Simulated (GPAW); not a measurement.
# AlAs (F-43m) in GPAW: settings compared, part 2 of 3

GPAW 26.7.0. The steps go on from the part before.

## Step 4: Band structure, PBE

File run.py:

```python
import spglib
from ase import Atoms
from ase.dft.bandgap import bandgap
from ase.io import read, write
from gpaw import GPAW

atoms = read('AlAs.cif')
cell, positions, numbers = spglib.find_primitive(
    (atoms.cell[:], atoms.get_scaled_positions(), atoms.numbers), symprec=1e-4)
atoms = Atoms(numbers, cell=cell, scaled_positions=positions, pbc=True)

calc = GPAW(mode='lcao',
            h=0.16,
            basis='szp(dzp)',
            xc='PBE',
            kpts={'size': (8, 8, 8), 'gamma': True},
            occupations={'name': 'fermi-dirac', 'width': 0.05},
            convergence={'density': 1e-05, 'energy': 1e-05},
            maxiter=150,
            txt='gpaw.txt')
atoms.calc = calc
energy = atoms.get_potential_energy()
forces = atoms.get_forces()
calc.write('gs.gpw')
write('result.traj', atoms)
print(f'Energy: {energy:.6f} eV')
print('Forces (eV/A):')
print(forces.round(4))
print('Fermi level:', round(calc.get_fermi_level(), 4), 'eV')
print(f'Gap: {bandgap(calc)[0]:.4f} eV, direct: {bandgap(calc, direct=True)[0]:.4f} eV')

path = atoms.cell.bandpath('GXWKGLUWLK,UX', npoints=80, eps=1e-4)
bs_calc = calc.fixed_density(kpts=path, symmetry='off', txt='bands.txt')
bs = bs_calc.band_structure()
bs.write('bs.json')
print(f'Gap on the path: {bandgap(bs_calc)[0]:.4f} eV')
```

File AlAs.cif:

```cif
data_AlAs
_cell_length_a 5.66080000
_cell_length_b 5.66080000
_cell_length_c 5.66080000
_cell_angle_alpha 90.00000000
_cell_angle_beta 90.00000000
_cell_angle_gamma 90.00000000
_space_group_name_H-M_alt 'F-43m'
_space_group_name_Hall 'F -4 2 3'
_space_group_IT_number 216
loop_
_space_group_symop_operation_xyz
'x,y,z'
'y,-x,-z'
'-x,-y,z'
'-y,x,-z'
'x,-y,-z'
'y,x,z'
'-x,y,-z'
'-y,-x,z'
'z,x,y'
'-z,y,-x'
'z,-x,-y'
'-z,-y,x'
'-z,x,-y'
'z,y,x'
'-z,-x,y'
'z,-y,-x'
'y,z,x'
'-x,-z,y'
'-y,z,-x'
'x,-z,-y'
'-y,-z,x'
'x,z,y'
'y,-z,-x'
'-x,z,-y'
'x,y+1/2,z+1/2'
'y,-x+1/2,-z+1/2'
'-x,-y+1/2,z+1/2'
'-y,x+1/2,-z+1/2'
'x,-y+1/2,-z+1/2'
'y,x+1/2,z+1/2'
'-x,y+1/2,-z+1/2'
'-y,-x+1/2,z+1/2'
'z,x+1/2,y+1/2'
'-z,y+1/2,-x+1/2'
'z,-x+1/2,-y+1/2'
'-z,-y+1/2,x+1/2'
'-z,x+1/2,-y+1/2'
'z,y+1/2,x+1/2'
'-z,-x+1/2,y+1/2'
'z,-y+1/2,-x+1/2'
'y,z+1/2,x+1/2'
'-x,-z+1/2,y+1/2'
'-y,z+1/2,-x+1/2'
'x,-z+1/2,-y+1/2'
'-y,-z+1/2,x+1/2'
'x,z+1/2,y+1/2'
'y,-z+1/2,-x+1/2'
'-x,z+1/2,-y+1/2'
'x+1/2,y,z+1/2'
'y+1/2,-x,-z+1/2'
'-x+1/2,-y,z+1/2'
'-y+1/2,x,-z+1/2'
'x+1/2,-y,-z+1/2'
'y+1/2,x,z+1/2'
'-x+1/2,y,-z+1/2'
'-y+1/2,-x,z+1/2'
'z+1/2,x,y+1/2'
'-z+1/2,y,-x+1/2'
'z+1/2,-x,-y+1/2'
'-z+1/2,-y,x+1/2'
'-z+1/2,x,-y+1/2'
'z+1/2,y,x+1/2'
'-z+1/2,-x,y+1/2'
'z+1/2,-y,-x+1/2'
'y+1/2,z,x+1/2'
'-x+1/2,-z,y+1/2'
'-y+1/2,z,-x+1/2'
'x+1/2,-z,-y+1/2'
'-y+1/2,-z,x+1/2'
'x+1/2,z,y+1/2'
'y+1/2,-z,-x+1/2'
'-x+1/2,z,-y+1/2'
'x+1/2,y+1/2,z'
'y+1/2,-x+1/2,-z'
'-x+1/2,-y+1/2,z'
'-y+1/2,x+1/2,-z'
'x+1/2,-y+1/2,-z'
'y+1/2,x+1/2,z'
'-x+1/2,y+1/2,-z'
'-y+1/2,-x+1/2,z'
'z+1/2,x+1/2,y'
'-z+1/2,y+1/2,-x'
'z+1/2,-x+1/2,-y'
'-z+1/2,-y+1/2,x'
'-z+1/2,x+1/2,-y'
'z+1/2,y+1/2,x'
'-z+1/2,-x+1/2,y'
'z+1/2,-y+1/2,-x'
'y+1/2,z+1/2,x'
'-x+1/2,-z+1/2,y'
'-y+1/2,z+1/2,-x'
'x+1/2,-z+1/2,-y'
'-y+1/2,-z+1/2,x'
'x+1/2,z+1/2,y'
'y+1/2,-z+1/2,-x'
'-x+1/2,z+1/2,-y'
loop_
_atom_site_label
_atom_site_type_symbol
_atom_site_symmetry_multiplicity
_atom_site_Wyckoff_symbol
_atom_site_fract_x
_atom_site_fract_y
_atom_site_fract_z
_atom_site_occupancy
As1 As 4 c 0.2500000000 0.2500000000 0.2500000000 1
Al1 Al 4 a 0.0000000000 0.0000000000 0.0000000000 1
```

Potentials or basis: GPAW PAW data sets (gpaw-data 1.2.1), lcao:szp(dzp).

The run is started by

```sh
> OMP_NUM_THREADS=1 python run.py
```

These settings aren't checked as converged: the numbers below hold their error.

Results:

```
Free energy             : -8.8692 eV
Band gap on the k mesh  : 1.66 eV, indirect (least direct gap 2.09 eV)
Band gap along the path : 1.66 eV, indirect (least direct gap 2.09 eV)
```

Caveat: the real-space grid adds noise to forces; the basis of atomic orbitals isn't converged, which shifts pressures, moduli and gaps.

## Step 5: Band structure, PBE

File run.py:

```python
from ase.dft.bandgap import bandgap
from ase.io import read, write
from gpaw import GPAW

atoms = read('AlAs.cif')

calc = GPAW(mode='fd',
            h=0.16,
            xc='PBE',
            kpts={'size': (8, 8, 8), 'gamma': True},
            occupations={'name': 'fermi-dirac', 'width': 0.05},
            nbands=11,
            convergence={'density': 1e-05, 'energy': 1e-05},
            maxiter=150,
            txt='gpaw.txt')
atoms.calc = calc
energy = atoms.get_potential_energy()
forces = atoms.get_forces()
calc.write('gs.gpw')
write('result.traj', atoms)
print(f'Energy: {energy:.6f} eV')
print('Forces (eV/A):')
print(forces.round(4))
print('Fermi level:', round(calc.get_fermi_level(), 4), 'eV')
print(f'Gap: {bandgap(calc)[0]:.4f} eV, direct: {bandgap(calc, direct=True)[0]:.4f} eV')

path = atoms.cell.bandpath('GXWKGLUWLK,UX', npoints=80, eps=1e-4)
bs_calc = calc.fixed_density(kpts=path, symmetry='off', nbands=21,
                             convergence={'bands': 'CBM+6.0', 'eigenstates': 1e-6}, txt='bands.txt')
bs = bs_calc.band_structure()
bs.write('bs.json')
print(f'Gap on the path: {bandgap(bs_calc)[0]:.4f} eV')
```

File AlAs.cif:

```cif
data_AlAs
_cell_length_a 4.00279007
_cell_length_b 4.00279007
_cell_length_c 4.00279007
_cell_angle_alpha 60.00000000
_cell_angle_beta 60.00000000
_cell_angle_gamma 60.00000000
_space_group_name_H-M_alt 'P1'
_space_group_name_Hall 'P 1'
_space_group_IT_number 1
loop_
_space_group_symop_operation_xyz
'x,y,z'
loop_
_atom_site_label
_atom_site_type_symbol
_atom_site_symmetry_multiplicity
_atom_site_Wyckoff_symbol
_atom_site_fract_x
_atom_site_fract_y
_atom_site_fract_z
_atom_site_occupancy
As1 As 1 a 0.7500000000 0.7500000000 0.7500000000 1
Al1 Al 1 a 0.0000000000 0.0000000000 0.0000000000 1
```

Potentials or basis: GPAW PAW data sets (gpaw-data 1.2.1), fd.

The run is started by

```sh
> OMP_NUM_THREADS=1 python run.py
```

gpaw.txt:

```text
__  _  _
 | _ |_)|_||  |
 |__||  | ||/\| - 26.7.0

Input parameters:
  mode=FD(),
  convergence={'density': 1e-05, 'energy': 1e-05},
  h=0.16,
  kpts=MonkhorstPack(size=(8, 8, 8), gamma=True),
  maxiter=150,
  nbands=11,
  occupations=Occupations(name='fermi-dirac', width=0.05),
  xc=XC(name='PBE')

Diagonalizing LCAO Hamiltonian
Converting LCAO to fd mode

                         As

       Al

Atoms  # Å, Bohr magnetons
|   | symbol |        x |        y |        z |    initial magnetic moments |
|---|--------|----------|----------|----------|-----------------------------|
| 0 |     As | 6.004185 | 3.466518 | 2.451198 | ( 0.0000,  0.0000,  0.0000) |
| 1 |     Al | 0.000000 | 0.000000 | 0.000000 | ( 0.0000,  0.0000,  0.0000) |

Unit cell  # Å
| periodic |        x |        y |        z |  lengths |    angles |
|----------|----------|----------|----------|----------|-----------|
|      yes | 4.002790 | 0.000000 | 0.000000 | 4.002790 | 60.000000 |
|      yes | 2.001395 | 3.466518 | 0.000000 | 4.002790 | 60.000000 |
|      yes | 2.001395 | 1.155506 | 3.268264 | 4.002790 | 60.000000 |

Number of symmetries: 24
Symmetry operations  # r_c * U_cc + t_c -> r_c
|    | kind |            matrix            |
|----|------|------------------------------|
|  0 |  E   |  1, 0, 0,  0, 1, 0,  0, 0, 1 |
|  1 |  σ   |  1, 0, 0,  0, 0, 1,  0, 1, 0 |
|  2 |  σ   |  1, 0,-1,  0, 1,-1,  0, 0,-1 |
|  3 |  C3  |  1, 0,-1,  0, 0,-1,  0, 1,-1 |
|  4 |  C3  |  1,-1, 0,  0,-1, 1,  0,-1, 0 |
|  5 |  σ   |  1,-1, 0,  0,-1, 0,  0,-1, 1 |
|  6 |  σ   |  0, 1, 0,  1, 0, 0,  0, 0, 1 |
|  7 |  C3  |  0, 1, 0,  0, 0, 1,  1, 0, 0 |
|  8 |  C2  |  0, 1,-1,  1, 0,-1,  0, 0,-1 |
|  9 |  S4  |  0, 1,-1,  0, 0,-1,  1, 0,-1 |
| 10 |  C3  |  0, 0, 1,  1, 0, 0,  0, 1, 0 |
| 11 |  σ   |  0, 0, 1,  0, 1, 0,  1, 0, 0 |
| 12 |  S4  |  0, 0,-1,  1, 0,-1,  0, 1,-1 |
| 13 |  C3  |  0, 0,-1,  0, 1,-1,  1, 0,-1 |
| 14 |  S4  |  0,-1, 1,  1,-1, 0,  0,-1, 0 |
| 15 |  C2  |  0,-1, 1,  0,-1, 0,  1,-1, 0 |
| 16 |  C3  |  0,-1, 0,  1,-1, 0,  0,-1, 1 |
| 17 |  S4  |  0,-1, 0,  0,-1, 1,  1,-1, 0 |
| 18 |  S4  | -1, 1, 0, -1, 0, 1, -1, 0, 0 |
| 19 |  C3  | -1, 1, 0, -1, 0, 0, -1, 0, 1 |
| 20 |  C3  | -1, 0, 1, -1, 1, 0, -1, 0, 0 |
| 21 |  S4  | -1, 0, 1, -1, 0, 0, -1, 1, 0 |
| 22 |  σ   | -1, 0, 0, -1, 1, 0, -1, 0, 1 |
| 23 |  C2  | -1, 0, 0, -1, 0, 1, -1, 1, 0 |

BZ-sampling:
  Number of BZ points: 512
  Number of IBZ points: 29

  Monkhorst-Pack size: [8, 8, 8]
  Monkhorst-Pack shift: [0.0625, 0.0625, 0.0625]

[... 75 lines left out ...]
    projectors
    | kind |    occ | energy [eV] | rcut [Å] |
    |------|--------|-------------|----------|
    |   3s |  2.000 |      -7.753 |    1.085 |
    |   3p |  1.000 |      -2.712 |    1.085 |
    |    s |        |      19.459 |    1.085 |
    |    p |        |      24.499 |    1.085 |
    |    d |        |       0.000 |    1.085 |

    Using partial waves for Al as LCAO basis

Reference energy: -68106.396865  # eV

eigensolver:
  PPCG
  Converge bands: occupied
  niter=2

density mixing:
  MSR1-Mixer
  Pratt-step length: 0.05
  Maximum mixing coefficient: 0.75
  Old densities: 10
  SVD Regularization: 0.005
  Good broyden scale: 1.0
  Trust region scale: 1.0
  Backstep threshold: 4.0
  History deletion threshold: 6.0
  Fourier metric: weight=20.0, sigma=0.015

occupation numbers:
  Fermi-Dirac:
    width: 0.0500  # eV

FastPoissonSolver using
    Stencil: 12*3+1=37 point O(h^6) finite-difference Laplacian
    FFT axes: [np.int64(0), np.int64(1), np.int64(2)]
    FST axes: []

xc functional:
  name: PBE with 2 nearest neighbor stencil
interpolation: tri-quintic # 5. degree polynomial

convergence criteria:
- Maximum integral of absolute [dens]ity change: 1e-05 electrons / valence electron
- Maximum [total energy] change in last 3 cyles: 1e-05 eV / valence electron
- Maximum integral of absolute [eigenst]ate change: 4e-08 eV^2 / valence electron
maximum number of iterations: 150

SCF iterations
|iter     | |      energy | eigst |  dens |
|---------|-|-------------|-------|-------|
|iter:   1| |   -9.452891 | +0.43 |       |
|iter:   2| |   -9.446637 | -1.03 | -0.83 |
|iter:   3| |   -9.340830 | -1.19 | -0.86 |
|iter:   4| |   -9.344790 | -2.47 | -1.58 |
|iter:   5| |   -9.345592 | -3.32 | -2.03 |
|iter:   6| |   -9.345694 | -4.28 | -2.62 |
|iter:   7| |   -9.345695 | -5.35 | -3.51 |
|iter:   8| |   -9.345696c| -6.33 | -3.92 |
|iter:   9| |   -9.345696c| -7.29 | -4.79 |
|iter:  10| |   -9.345696c| -7.80c| -5.25c|

Converged in 10 steps
Energy contributions relative to reference atoms: (reference = -68106.396865)

Energy contributions:
  Kinetic:          19.509846
  Coulomb:         -17.282440
  Zero:             -0.019408
  External:          0.000000
  Xc:              -11.553693
  Entropy:          -0.000000
  Spinorbit:         0.000000
  ----------------------------
  Free energy:      -9.345696
  Extrapolated:     -9.345696

dipole moment: (-8.994952, -5.193238, -3.672174)  # |e|*Ang

Fermi level: 5.033
Eigenvalues  # (at kpt = [0.000, 0.000, 0.000])
| band index |      eig [eV] | occ [0-2] |
|------------|---------------|-----------|
|          0 |        -7.551 |     2.000 |
|          1 |         4.309 |     2.000 |
|          2 |         4.309 |     2.000 |
|          3 |         4.309 |     2.000 |
|          4 |         6.374 |     0.000 |
|          5 |         8.602 |     0.000 |
|          6 |         8.602 |     0.000 |
|          7 |         8.602 |     0.000 |
|          8 |        13.222 |     0.000 |
|          9 |        13.790 |     0.000 |
|         10 |        14.386 |     0.000 |

Gap: 1.432 eV
Transition (v -> c):
  (s=0, k=0, n=3, [0.00, 0.00, 0.00]) -> (s=0, k=24, n=4, [0.50, 0.50, 0.00])
Direct/indirect transitions are different
Direct gap: 2.064 eV
Transition at: (s=0, k=0, n=3, [0.00, 0.00, 0.00])

Forces  # eV/Ang
|        x |        y |        z |
|----------|----------|----------|
| -0.00000 | -0.00000 | -0.00000 |  # As   0
| -0.00000 | -0.00000 | -0.00000 |  # Al   1

# Writing to gs.gpw (mode='')
```

Results:

```
Free energy             : -9.3457 eV
Band gap on the k mesh  : 1.43 eV, indirect (least direct gap 2.06 eV)
Band gap along the path : 1.43 eV, indirect (least direct gap 2.06 eV)
```

Levels at the corners of the path, in eV from the valence-band top:
```tsv
point	band 1	band 2	band 3	band 4	band 5	band 6	band 7	band 8	band 9
Γ	-11.86	0.00	0.00	0.00	2.06	4.29	4.29	4.29	8.91
X	-9.89	-5.43	-2.17	-2.17	1.43	2.29	10.35	10.35	11.78
W	-9.86	-5.09	-3.18	-2.83	4.33	5.65	5.72	6.07	10.63
K	-9.92	-5.18	-3.41	-1.80	2.24	4.98	8.19	8.35	8.75
Γ	-11.86	0.00	0.00	0.00	2.06	4.29	4.29	4.29	8.91
L	-10.44	-5.57	-0.82	-0.82	2.15	4.68	4.68	7.77	11.22
U	-9.92	-5.18	-3.41	-1.80	2.24	4.98	8.19	8.35	8.75
W	-9.86	-5.09	-3.18	-2.83	4.33	5.65	5.72	6.07	10.63
L	-10.44	-5.57	-0.82	-0.82	2.15	4.68	4.68	7.77	11.22
K	-9.92	-5.18	-3.41	-1.80	2.24	4.98	8.19	8.35	8.75
U	-9.92	-5.18	-3.41	-1.80	2.24	4.98	8.19	8.35	8.75
X	-9.89	-5.43	-2.17	-2.17	1.43	2.29	10.35	10.35	11.78
```

Caveat: the real-space grid adds noise to forces.

(Part 2 of 3 ends here.)
